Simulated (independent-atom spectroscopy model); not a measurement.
X-ray fluorescence of SrSi₂

Material: SrSi₂, density 3.506 g/cm³ (from a cell in the Crystallography Open Database). Calculated with the Sherman equation for a thick sample under monochromatic light: primary fluorescence only, ideal detector. Only a fixed set of main lines is modelled (Kα, Kβ; from Sc Lℓ, Lη, Lα, Lβ1-4,6,15, Lγ1-3; from Gd Mα and Mβ, which are rough), and Siegbahn partners within 80 eV are merged at their weighted mean. Lines under 1 keV or 0.3 % are left out.

Input settings:

```yaml
task: "xrf"
elements: ["Sr", "Si"]
counts: [1, 2]
density: 3.506   # g/cm^3
photon_energy: 17.479   # keV
incidence_angle: 90   # deg
take_off_angle: 30   # deg
```

Conditions: 17.479 keV photons, incidence 90°, take-off 30° from the surface.

```
energy (keV)  assignment  relative intensity  depth (μm)
      14.142    Sr Kα1,2               100.0          29
      15.832    Sr Kβ1,3                17.8          33
      16.085      Sr Kβ2                 2.3          34
```

The depth is the 1/e sampling depth of each line in this geometry.

No peak is listed for Si: its lines are not excited, lie outside the range or fall under the cut.
